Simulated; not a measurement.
# Optical constants of AlP

Theory: DFT PBE, scalar-relativistic, plane waves, PAW. Cutoff 420 eV, 12×12×4 k-points (Γ-centred), Gaussian smearing of 0.01 eV. No spin polarisation.

Equilibrium structure at this level:
```
CELL_PARAMETERS angstrom
3.88772 0.00000 0.00000
-1.94386 3.36687 0.00000
0.00000 0.00000 6.38161
ATOMIC_POSITIONS crystal
Al 0.33333 0.66667 0.00006
Al 0.66667 0.33333 0.50006
P 0.33333 0.66667 0.37494
P 0.66667 0.33333 0.87494
```

Independent-particle response (no local fields, no excitons) on a 12×12×8 mesh, broadened by 0.1 eV. Light polarised along x. The bands above those solved add 0.02 to ε₁ at zero frequency; that share is added as a constant.

**Question.** Tabulate n, κ, the reflectivity and the absorption coefficient against photon energy.

**Answer.**
```
E (eV) n     κ     R  α (10⁵ cm⁻¹)
   0.3  2.95  0.00  0.24          0.00
   0.6  2.97  0.00  0.25          0.00
   0.9  3.00  0.00  0.25          0.00
   1.2  3.04  0.00  0.25          0.00
   1.5  3.09  0.00  0.26          0.00
   1.8  3.17  0.00  0.27          0.00
   2.1  3.26  0.00  0.28          0.00
   2.4  3.40  0.00  0.30          0.00
   2.7  3.58  0.00  0.32          0.01
   3.0  3.89  0.01  0.35          0.03
   3.3  4.40  0.28  0.40          0.94
   3.6  4.62  0.67  0.42          2.45
   3.9  5.29  1.20  0.48          4.76
   4.2  5.40  3.14  0.57         13.36
   4.5  3.59  3.52  0.57         16.08
   4.8  3.09  3.03  0.52         14.72
   5.1  2.89  3.32  0.56         17.17
   5.4  2.25  3.25  0.57         17.81
   5.7  2.02  3.16  0.58         18.27
   6.0  1.61  3.05  0.60         18.55
   6.3  1.38  2.86  0.60         18.24
   6.6  1.23  2.68  0.60         17.96
   6.9  1.02  2.55  0.61         17.81
   7.2  0.93  2.38  0.60         17.34
   7.5  0.86  2.27  0.60         17.23
   7.8  0.75  2.13  0.60         16.87
   8.1  0.76  2.04  0.58         16.79
   8.4  0.66  2.00  0.61         16.99
   8.7  0.58  1.94  0.63         17.15
   9.0  0.46  1.81  0.66         16.48
   9.3  0.44  1.68  0.64         15.82
   9.6  0.42  1.61  0.64         15.62
```

**Question.** Where is the highest local maximum of ε₂ between 0.3 and 10 eV?

**Answer.** At 4.3 eV, where ε₂ = 34.2.

**Question.** How do the static value and the gaps compare?

**Answer.** ε₁(0) = 8.70; on the self-consistent k mesh the Kohn–Sham gap is 1.96 eV and the least direct gap 2.35 eV.

This wurtzite form isn't the usual stable structure of the compound.

Cost: 1 run of about 1.7 core-minutes, on Arm Neoverse V1 (shared hosts).